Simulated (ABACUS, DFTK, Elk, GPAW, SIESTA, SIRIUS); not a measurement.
# The equilibrium volume of GaSb

```cif
data_structure
_symmetry_space_group_name_H-M 'F-43m'
_symmetry_Int_Tables_number 216
_cell_length_a 6.1180
_cell_length_b 6.1180
_cell_length_c 6.1180
_cell_angle_alpha 90.000
_cell_angle_beta 90.000
_cell_angle_gamma 90.000
_cell_volume 229.00
loop_
_atom_site_label
_atom_site_type_symbol
_atom_site_symmetry_multiplicity
_atom_site_Wyckoff_symbol
_atom_site_fract_x
_atom_site_fract_y
_atom_site_fract_z
_atom_site_occupancy
Sb1 Sb 4 c 0.25000 0.25000 0.25000 1
Ga1 Ga 4 a 0.00000 0.00000 0.00000 1
```

```tsv
rung	level	program and potentials	cutoff (eV)	k mesh	smearing	core time	chip	equilibrium volume (Å³/atom)	miss	notes
GGA + dispersion	BP86+D4	GPAW, PAW data sets generated for this functional	600	6 × 6 × 6	fermi-dirac 0.05	39 s	Intel Xeon 6975P-C Granite Rapids	27.73	-2.1 %	-
GGA	PBEsol	GPAW, PAW data sets generated for this functional	600	6 × 6 × 6	fermi-dirac 0.05	66 s	Intel Xeon Platinum 8488C Sapphire Rapids	28.59	+1.0 %	-
GGA	PBEsol	SIRIUS, PseudoDojo 0.4.1 PBEsol standard (scalar relativistic)	1102	8 × 8 × 8	fermi-dirac 0.05	-	AMD EPYC 9R45 Zen 5	28.58	+0.9 %	-
GGA	PBEsol	ABACUS, PseudoDojo NC SR 0.4.1 PBEsol standard, plane waves	1102	8 × 8 × 8	fermi-dirac 0.05	-	AMD EPYC 7R43 Zen 3	28.58	+0.9 %	-
GGA	PBE	SIESTA, files PseudoDojo sr-pbe-0.4.1-standard, DZP (energy shift 0.003 Ry; two zetas on semicore shells)	-	8 × 8 × 8	fermi-dirac 0.05	-	Arm Neoverse V1	30.14	+6.4 %	atomic basis; noisy fit
LDA	LDA	SIESTA, files PseudoDojo sr-lda-0.4.1-standard, DZP (energy shift 0.003 Ry; two zetas on semicore shells)	-	8 × 8 × 8	fermi-dirac 0.05	-	Intel Xeon Platinum 8375C Ice Lake	27.71	-2.2 %	atomic basis
GGA + dispersion	PBE+D3(BJ)	SIESTA, files PseudoDojo sr-pbe-0.4.1-standard, DZP (energy shift 0.003 Ry; two zetas on semicore shells)	-	8 × 8 × 8	fermi-dirac 0.05	-	Intel Xeon Platinum 8259CL Skylake/Cascade Lake	28.84	+1.8 %	atomic basis; noisy fit
GGA	PBEsol	DFTK, PseudoDojo SR PBEsol 0.4.1 standard (PBEsol)	1088	8 × 8 × 8	fermi-dirac 0.05	-	AMD EPYC 9R45 Zen 5	28.58	+0.9 %	-
GGA	PBEsol	Elk, all-electron APW+lo, large basis	-	8 × 8 × 8	fermi-dirac 0.05	-	Arm Neoverse V2	(a)	?	-
```

Times are single runs on shared hosts and different chips, so they are rough; meshes, cutoffs and the tasks' sizes weigh on the time. Task: equation of state. All rows: no spin polarisation. Smearing widths are in eV. For a metal such meshes aren't converged. Meshes differ between rows, which moves values too. Meshes are those of the run's cell of 2 atoms unless a note names another. The cell shown, of 28.62 Å³ an atom, is the runs' start and not the measured value. Misses use the values as printed. Runs on faulty files, with rough fits or with known faults for this quantity aren't shown. No row holds spin-orbit coupling.

Measured: 28.32 Å³/atom at 300 K (a printed reference work). The runs are for a static lattice.

Estimate the value left out from the other rows.

(a) 28.55 Å³/atom, miss +0.8 %.
